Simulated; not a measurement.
ScAl: consecutive steps of a trajectory

Computed with an electronic-structure code, DFT PBE, scalar-relativistic, plane waves, PAW. The runs took a 420 eV cutoff, a shifted (0.5, 0.5, 0.5 steps) 4×4×4 mesh and Fermi–Dirac smearing (0.1 eV). The mesh is coarse. No spin polarisation.

16 atoms, starting at 1.04 times the perfect crystal's volume (space group Pm-3m, the cell as given, not relaxed at this level); constant energy, velocities drawn at 1200 K, fixed cell; 26 steps of 3 fs. The run is short and not equilibrated.

Positions in Å, velocities in 0.01 Å/fs, forces in eV/Å; dE is the potential energy from the first frame shown.

```xyz
16
Lattice="0.0000 6.8294 0.0000 0.0000 0.0000 6.8294 6.8294 0.0000 0.0000" Properties=species:S:1:pos:R:3:v100:R:3:forces:R:3 pbc="T T T" time_fs=27.00 dE_eV=0.0000 T_K=527
Sc    1.6779    1.7203    1.3952   -0.0746    0.0564   -0.9559    0.1956    0.0490    1.0144
Sc    1.6908    1.6978    5.1733   -0.0905   -0.1387    0.2853   -0.0808   -0.4638    0.3659
Sc    1.7121    4.9204    1.6499    0.0316   -0.6034   -0.1736   -0.0183    0.6871    0.1378
Sc    1.6679    5.1203    5.1788   -0.0482    0.1431    0.2117    0.4407    0.6897    0.0116
Sc    5.0999    1.8657    1.7834   -0.1065    0.4348    0.2996   -0.1505   -0.7914    0.1525
Sc    5.0469    1.6958    4.9749   -0.1549   -0.1087   -0.3686    0.5654   -0.2732    0.8242
Sc    5.2169    5.1494    1.8457    0.1834    0.0082    0.6260   -0.7337   -0.4510    0.4567
Sc    5.2523    5.1532    5.1850    0.3238    0.1723   -0.0150   -0.6882    0.2483   -1.1421
Al   -0.0865   -0.0648    0.0973   -0.3350   -0.0852    0.3018   -0.0289    0.4063   -0.1362
Al    0.1135   -0.0682    3.2771    0.5349    0.0429   -0.3462    0.3157    0.8071    0.4394
Al   -0.3599    3.2979    0.0809   -0.8551   -0.2277   -0.0367    1.3478    0.6185   -0.9616
Al    0.1774    3.3970    3.6451    0.4342   -0.1825    0.4496   -0.6270   -0.2839   -1.1251
Al    3.5915   -0.0959    0.1223    0.5122   -0.2402    0.3275   -0.4010    0.3147   -0.3256
Al    3.3579    0.2340    3.3866   -0.3707    0.3747   -0.2682   -0.4603   -1.2830   -0.4631
Al    3.4362    3.6049   -0.1402    0.3072    0.3969   -0.3664    0.6118   -0.8583    0.4197
Al    3.3503    3.3453    3.4085   -0.3347   -0.0189    0.0896   -0.2882    0.5838    0.3314
16
Lattice="0.0000 6.8294 0.0000 0.0000 0.0000 6.8294 6.8294 0.0000 0.0000" Properties=species:S:1:pos:R:3:v100:R:3:forces:R:3 pbc="T T T" time_fs=30.00 dE_eV=0.1182 T_K=466
Sc    1.6759    1.7220    1.3675   -0.0612    0.0599   -0.8874    0.2219    0.0600    1.1150
Sc    1.6881    1.6931    5.1822   -0.0949   -0.1688    0.3078   -0.0547   -0.4707    0.3340
Sc    1.7130    4.9030    1.6448    0.0292   -0.5575   -0.1652   -0.0559    0.7382    0.1209
Sc    1.6669    5.1253    5.1852   -0.0195    0.1878    0.2124    0.4498    0.6992    0.0101
Sc    5.0966    1.8780    1.7926   -0.1164    0.3820    0.3101   -0.1579   -0.8494    0.1710
Sc    5.0428    1.6923    4.9647   -0.1183   -0.1265   -0.3146    0.5721   -0.2816    0.8537
Sc    5.2217    5.1492    1.8649    0.1361   -0.0215    0.6547   -0.7380   -0.4738    0.4344
Sc    5.2613    5.1587    5.1835    0.2789    0.1886   -0.0901   -0.7040    0.2567   -1.1907
Al   -0.0966   -0.0667    0.1061   -0.3382   -0.0416    0.2875   -0.0313    0.4062   -0.1298
Al    0.1301   -0.0657    3.2674    0.5688    0.1306   -0.2988    0.3161    0.8291    0.4444
Al   -0.3834    3.2920    0.0782   -0.7073   -0.1591   -0.1415    1.4081    0.6604   -0.9921
Al    0.1894    3.3910    3.6568    0.3660   -0.2123    0.3268   -0.6455   -0.2725   -1.1641
Al    3.6062   -0.1026    0.1316    0.4681   -0.2060    0.2923   -0.4214    0.3237   -0.3319
Al    3.3460    0.2432    3.3778   -0.4210    0.2362   -0.3182   -0.4775   -1.2983   -0.4691
Al    3.4464    3.6154   -0.1505    0.3731    0.3031   -0.3207    0.6166   -0.8910    0.4338
Al    3.3398    3.3456    3.4117   -0.3661    0.0427    0.1267   -0.2982    0.5638    0.3604
16
Lattice="0.0000 6.8294 0.0000 0.0000 0.0000 6.8294 6.8294 0.0000 0.0000" Properties=species:S:1:pos:R:3:v100:R:3:forces:R:3 pbc="T T T" time_fs=33.00 dE_eV=0.1938 T_K=427
Sc    1.6743    1.7239    1.3419   -0.0461    0.0642   -0.8125    0.2468    0.0730    1.2097
Sc    1.6852    1.6876    5.1918   -0.0974   -0.1989    0.3278   -0.0238   -0.4642    0.2862
Sc    1.7138    4.8870    1.6400    0.0244   -0.5085   -0.1582   -0.0941    0.7845    0.0987
Sc    1.6667    5.1316    5.1915    0.0094    0.2324    0.2129    0.4487    0.6856    0.0059
Sc    5.0929    1.8886    1.8020   -0.1264    0.3261    0.3211   -0.1536   -0.8855    0.1733
Sc    5.0398    1.6882    4.9561   -0.0818   -0.1450   -0.2593    0.5603   -0.2907    0.8640
Sc    5.2250    5.1481    1.8850    0.0890   -0.0524    0.6815   -0.7250   -0.4850    0.3955
Sc    5.2690    5.1646    5.1796    0.2334    0.2053   -0.1678   -0.7108    0.2634   -1.2199
Al   -0.1068   -0.0673    0.1145   -0.3418    0.0014    0.2741   -0.0362    0.3948   -0.1208
Al    0.1477   -0.0604    3.2591    0.6020    0.2197   -0.2515    0.3024    0.8321    0.4374
Al   -0.4024    3.2883    0.0724   -0.5544   -0.0869   -0.2477    1.4418    0.6864   -0.9893
Al    0.1994    3.3842    3.6647    0.2967   -0.2405    0.2012   -0.6464   -0.2530   -1.1769
Al    3.6196   -0.1083    0.1398    0.4221   -0.1712    0.2566   -0.4350    0.3253   -0.3331
Al    3.3326    0.2482    3.3675   -0.4724    0.0975   -0.3679   -0.4809   -1.2877   -0.4574
Al    3.4586    3.6231   -0.1595    0.4385    0.2067   -0.2738    0.6025   -0.9054    0.4400
Al    3.3283    3.3478    3.4161   -0.3980    0.1012    0.1668   -0.2967    0.5265    0.3866
16
Lattice="0.0000 6.8294 0.0000 0.0000 0.0000 6.8294 6.8294 0.0000 0.0000" Properties=species:S:1:pos:R:3:v100:R:3:forces:R:3 pbc="T T T" time_fs=36.00 dE_eV=0.2253 T_K=411
Sc    1.6731    1.7259    1.3187   -0.0295    0.0694   -0.7318    0.2699    0.0878    1.2970
Sc    1.6822    1.6812    5.2019   -0.0978   -0.2281    0.3442    0.0108   -0.4438    0.2243
Sc    1.7145    4.8725    1.6353    0.0172   -0.4566   -0.1527   -0.1310    0.8258    0.0718
Sc    1.6674    5.1392    5.1979    0.0379    0.2753    0.2131    0.4377    0.6491   -0.0007
Sc    5.0890    1.8975    1.8118   -0.1358    0.2687    0.3318   -0.1375   -0.8989    0.1564
Sc    5.0379    1.6836    4.9491   -0.0467   -0.1640   -0.2040    0.5310   -0.3005    0.8560
Sc    5.2270    5.1461    1.9058    0.0432   -0.0836    0.7051   -0.6964   -0.4836    0.3400
Sc    5.2753    5.1710    5.1734    0.1877    0.2224   -0.2466   -0.7099    0.2688   -1.2287
Al   -0.1171   -0.0667    0.1226   -0.3461    0.0425    0.2617   -0.0434    0.3727   -0.1100
Al    0.1662   -0.0525    3.2523    0.6329    0.3081   -0.2056    0.2735    0.8158    0.4190
Al   -0.4167    3.2868    0.0634   -0.3993   -0.0128   -0.3519    1.4495    0.6950   -0.9519
Al    0.2072    3.3766    3.6689    0.2282   -0.2663    0.0757   -0.6295   -0.2269   -1.1632
Al    3.6315   -0.1129    0.1470    0.3751   -0.1366    0.2210   -0.4418    0.3192   -0.3296
Al    3.3177    0.2490    3.3557   -0.5234   -0.0388   -0.4154   -0.4693   -1.2530   -0.4284
Al    3.4728    3.6278   -0.1670    0.5014    0.1098   -0.2266    0.5699   -0.9010    0.4389
Al    3.3159    3.3517    3.4218   -0.4292    0.1548    0.2094   -0.2834    0.4734    0.4090
16
Lattice="0.0000 6.8294 0.0000 0.0000 0.0000 6.8294 6.8294 0.0000 0.0000" Properties=species:S:1:pos:R:3:v100:R:3:forces:R:3 pbc="T T T" time_fs=39.00 dE_eV=0.2152 T_K=416
Sc    1.6725    1.7280    1.2980   -0.0114    0.0756   -0.6458    0.2907    0.1040    1.3751
Sc    1.6793    1.6739    5.2124   -0.0959   -0.2556    0.3563    0.0479   -0.4097    0.1507
Sc    1.7148    4.8596    1.6308    0.0076   -0.4023   -0.1490   -0.1650    0.8620    0.0415
Sc    1.6690    5.1481    5.2043    0.0655    0.3153    0.2127    0.4172    0.5916   -0.0095
Sc    5.0848    1.9047    1.8219   -0.1438    0.2110    0.3407   -0.1110   -0.8907    0.1202
Sc    5.0370    1.6784    4.9438   -0.0139   -0.1837   -0.1496    0.4863   -0.3105    0.8315
Sc    5.2276    5.1431    1.9273   -0.0003   -0.1143    0.7247   -0.6544   -0.4691    0.2681
Sc    5.2803    5.1779    5.1648    0.1422    0.2399   -0.3253   -0.7023    0.2726   -1.2162
Al   -0.1276   -0.0648    0.1303   -0.3512    0.0808    0.2505   -0.0525    0.3408   -0.0984
Al    0.1856   -0.0419    3.2468    0.6598    0.3938   -0.1622    0.2287    0.7803    0.3902
Al   -0.4263    3.2876    0.0513   -0.2447    0.0613   -0.4502    1.4326    0.6867   -0.8813
Al    0.2131    3.3683    3.6693    0.1625   -0.2889   -0.0470   -0.5958   -0.1958   -1.1239
Al    3.6421   -0.1165    0.1531    0.3277   -0.1031    0.1861   -0.4416    0.3054   -0.3216
Al    3.3012    0.2458    3.3426   -0.5723   -0.1702   -0.4590   -0.4424   -1.1963   -0.3834
Al    3.4887    3.6297   -0.1731    0.5598    0.0144   -0.1800    0.5200   -0.8779    0.4310
Al    3.3026    3.3571    3.4287   -0.4582    0.2020    0.2542   -0.2585    0.4067    0.4261
16
Lattice="0.0000 6.8294 0.0000 0.0000 0.0000 6.8294 6.8294 0.0000 0.0000" Properties=species:S:1:pos:R:3:v100:R:3:forces:R:3 pbc="T T T" time_fs=42.00 dE_eV=0.1700 T_K=439
Sc    1.6724    1.7304    1.2800    0.0079    0.0828   -0.5551    0.3089    0.1210    1.4418
Sc    1.6765    1.6659    5.2233   -0.0916   -0.2805    0.3633    0.0866   -0.3628    0.0683
Sc    1.7149    4.8483    1.6264   -0.0040   -0.3458   -0.1474   -0.1949    0.8926    0.0091
Sc    1.6714    5.1581    5.2107    0.0914    0.3509    0.2118    0.3877    0.5157   -0.0199
Sc    5.0804    1.9102    1.8323   -0.1498    0.1546    0.3467   -0.0767   -0.8639    0.0665
Sc    5.0370    1.6725    4.9401    0.0156   -0.2040   -0.0973    0.4295   -0.3194    0.7930
Sc    5.2270    5.1392    1.9493   -0.0407   -0.1436    0.7391   -0.6018   -0.4422    0.1799
Sc    5.2839    5.1854    5.1539    0.0974    0.2575   -0.4025   -0.6886    0.2740   -1.1814
Al   -0.1382   -0.0618    0.1376   -0.3574    0.1152    0.2406   -0.0624    0.3008   -0.0868
Al    0.2058   -0.0288    3.2426    0.6811    0.4746   -0.1224    0.1681    0.7264    0.3525
Al   -0.4314    3.2905    0.0363   -0.0931    0.1337   -0.5394    1.3938    0.6631   -0.7820
Al    0.2170    3.3593    3.6661    0.1012   -0.3081   -0.1642   -0.5473   -0.1616   -1.0604
Al    3.6512   -0.1191    0.1582    0.2807   -0.0715    0.1523   -0.4346    0.2842   -0.3093
Al    3.2834    0.2388    3.3282   -0.6175   -0.2944   -0.4970   -0.4003   -1.1201   -0.3249
Al    3.5063    3.6287   -0.1778    0.6121   -0.0776   -0.1345    0.4548   -0.8366    0.4172
Al    3.2884    3.3638    3.4370   -0.4840    0.2415    0.3005   -0.2228    0.3288    0.4366
16
Lattice="0.0000 6.8294 0.0000 0.0000 0.0000 6.8294 6.8294 0.0000 0.0000" Properties=species:S:1:pos:R:3:v100:R:3:forces:R:3 pbc="T T T" time_fs=45.00 dE_eV=0.0986 T_K=475
Sc    1.6730    1.7330    1.2647    0.0283    0.0912   -0.4606    0.3242    0.1383    1.4951
Sc    1.6738    1.6571    5.2342   -0.0848   -0.3019    0.3649    0.1260   -0.3042   -0.0192
Sc    1.7146    4.8388    1.6220   -0.0173   -0.2876   -0.1479   -0.2196    0.9170   -0.0241
Sc    1.6745    5.1691    5.2170    0.1151    0.3812    0.2101    0.3498    0.4251   -0.0311
Sc    5.0758    1.9140    1.8427   -0.1535    0.1003    0.3488   -0.0383   -0.8224   -0.0010
Sc    5.0379    1.6661    4.9380    0.0411   -0.2247   -0.0479    0.3646   -0.3252    0.7437
Sc    5.2252    5.1345    1.9717   -0.0776   -0.1709    0.7474   -0.5419   -0.4045    0.0757
Sc    5.2861    5.1934    5.1407    0.0537    0.2750   -0.4767   -0.6697    0.2715   -1.1234
Al   -0.1490   -0.0579    0.1447   -0.3646    0.1450    0.2318   -0.0717    0.2544   -0.0760
Al    0.2265   -0.0134    3.2395    0.6950    0.5487   -0.0869    0.0920    0.6553    0.3079
Al   -0.4319    3.2956    0.0189    0.0533    0.2029   -0.6168    1.3358    0.6272   -0.6607
Al    0.2191    3.3498    3.6594    0.0457   -0.3235   -0.2734   -0.4864   -0.1260   -0.9753
Al    3.6589   -0.1208    0.1622    0.2348   -0.0425    0.1200   -0.4212    0.2562   -0.2929
Al    3.2642    0.2282    3.3128   -0.6574   -0.4096   -0.5281   -0.3431   -1.0270   -0.2558
Al    3.5254    3.6250   -0.1811    0.6568   -0.1642   -0.0908    0.3774   -0.7782    0.3981
Al    3.2736    3.3716    3.4467   -0.5055    0.2721    0.3475   -0.1779    0.2426    0.4390
```

What is the next frame?

```xyz
16
Lattice="0.0000 6.8294 0.0000 0.0000 0.0000 6.8294 6.8294 0.0000 0.0000" Properties=species:S:1:pos:R:3:v100:R:3:forces:R:3 pbc="T T T" time_fs=48.00 dE_eV=0.0118 T_K=520
Sc    1.6741    1.7359    1.2524    0.0495    0.1006   -0.3631    0.3365    0.1551    1.5333
Sc    1.6714    1.6478    5.2452   -0.0754   -0.3193    0.3608    0.1656   -0.2359   -0.1080
Sc    1.7139    4.8311    1.6175   -0.0320   -0.2279   -0.1505   -0.2386    0.9348   -0.0562
Sc    1.6783    5.1810    5.2233    0.1362    0.4053    0.2078    0.3039    0.3239   -0.0424
Sc    5.0711    1.9162    1.8532   -0.1548    0.0490    0.3463    0.0003   -0.7715   -0.0774
Sc    5.0395    1.6591    4.9373    0.0624   -0.2457   -0.0018    0.2958   -0.3262    0.6867
Sc    5.2223    5.1290    1.9942   -0.1104   -0.1954    0.7484   -0.4779   -0.3576   -0.0439
Sc    5.2871    5.2019    5.1253    0.0113    0.2923   -0.5464   -0.6458    0.2640   -1.0419
Al   -0.1601   -0.0531    0.1515   -0.3727    0.1696    0.2242   -0.0791    0.2033   -0.0666
Al    0.2475    0.0041    3.2373    0.7001    0.6144   -0.0566    0.0014    0.5688    0.2582
Al   -0.4282    3.3027   -0.0007    0.1927    0.2678   -0.6804    1.2619    0.5822   -0.5252
Al    0.2197    3.3399    3.6497   -0.0027   -0.3351   -0.3724   -0.4159   -0.0903   -0.8713
Al    3.6653   -0.1216    0.1654    0.1907   -0.0168    0.0896   -0.4017    0.2224   -0.2727
Al    3.2439    0.2142    3.2965   -0.6904   -0.5140   -0.5515   -0.2716   -0.9199   -0.1794
Al    3.5457    3.6189   -0.1832    0.6926   -0.2437   -0.0493    0.2907   -0.7041    0.3746
Al    3.2581    3.3802    3.4579   -0.5218    0.2932    0.3942   -0.1255    0.1510    0.4321
```

Wall time of the runs with 16 atoms in the input: PBE single point, 0.75 s; PBE dynamics run, 95 s. They ran on 4 threads (processor not recorded). Launch command: `dft run input.yaml --threads 4 --pin off --max-ram 5120MiB --backend cpu --events-out ev --progress --plain --runs-dir out`. This isn't a like-for-like benchmark. The program was a development build.
